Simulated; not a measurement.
Na2Se: which shells make which states

```yaml
crystal:
  lattice:
    - [0.00000, 3.40450, 3.40450]
    - [3.40450, 0.00000, 3.40450]
    - [3.40450, 3.40450, 0.00000]
  atoms:
    - { symbol: Na, position: [0.25000, 0.25000, 0.25000] }
    - { symbol: Na, position: [0.75000, 0.75000, 0.75000] }
    - { symbol: Se, position: [0.00000, 0.00000, 0.00000] }
```

Atom numbers follow the list: Na1, Na2, Se3.

The cell is COD entry 1011378, as deposited and not checked against the literature; nothing was relaxed. It is an old determination, and later ones may differ.

Method: DFT, PBE, all-electron LAPW, scalar-relativistic.

Numerical set-up: a Γ-centred 6×6×6 k mesh, Fermi–Dirac smearing of 0.02 eV, basis error target 0.5 meV/atom, no spin polarisation.

Weights are projections on a minimal set of Löwdin-orthogonalised atomic shells, summed over atoms of an element; the rest lies outside that basis, and weights on diffuse cation s shells are inflated where empty shells are missing from it. Energies are in eV from the valence-band top.

Points: W (0.500, 0.250, 0.750), U (0.625, 0.250, 0.625).

```csv
state,character
"W, -10.31 eV",?
"W, -1.10 eV (×2)","Se 4p 81 %, Na 3s 18 %"
"W, -0.64 eV",Se 4p 95 %
"U, -10.32 eV",?
"U, -1.32 eV",?
"U, -1.01 eV",?
"U, -0.40 eV",Se 4p 98 %
```

What belongs in the row "U, -10.32 eV", column "character"?

Se 4s 98 %.

Give the missing entry: row "U, -1.32 eV", column "character".

Se 4p 77 %, Na 3s 22 %.

Give the missing entry: row "U, -1.01 eV", column "character".

Se 4p 86 %, Na 3s 12 %.

Fill in "character" for the row "W, -10.31 eV".

Se 4s 99 %.

The run behind this (3 atoms in its input) took 22 s of wall time on one thread (processor not recorded). Command: `dft run input.yaml --threads 1 --pin off --max-ram 3072MiB --backend cpu --events-out ev --progress --plain --runs-dir out`. The program was a development build.
